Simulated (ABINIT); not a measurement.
A run of ABINIT 10.8.3 (patched build):

The input run.abi:

```
# Pseudopotentials
pp_dirpath "./"
pseudos "Bi.GGA_PBE-JTH.xml, Pr.GGA_PBE-JTH.xml"

# Structure
acell 8.6160636383 8.6160636383 8.6160636383
rprim
     0.0000000000     0.7071067812     0.7071067812
     0.7071067812     0.0000000000     0.7071067812
     0.7071067812     0.7071067812     0.0000000000
ntypat 2
znucl 83 59
natom 2
typat 1 2
xred
     0.5000000000     0.5000000000     0.5000000000
     0.0000000000     0.0000000000     0.0000000000

# Plane-wave basis
ecut 680.284656 eV
pawecutdg 47.0

# k points
kptopt 1
ngkpt 4 4 4
nshiftk 1
shiftk 0.0 0.0 0.0

# Exchange and correlation
ixc -116133

# Bands and occupations
nband 22
occopt 3
tsmear 0.05 eV

# Spin
nsppol 2
spinat
     0.0000000000     0.0000000000     0.0000000000
     0.0000000000     0.0000000000     2.0000000000

# SCF cycle
nstep 100
tolvrs 1.0e-9

# Output
iomode 3
prtwf 0
prtden 0
prteig 0
prtebands 0
enunit 2
```

Potentials or basis: JTH PAW PBE v2.0.

Run with:

```console
$ abinit run.abi > log 2>&1
```

Hardware: 1 thread of Arm Neoverse V2 (shared host).

Task: How long does it take, and how much memory?

Result: Wall time 110 s on 1 thread of Arm Neoverse V2, on a shared host, peak memory 0.22 GiB. Counts: scf iterations 36, mpi ranks 1, k points 8, bands 22, plane waves 2720.
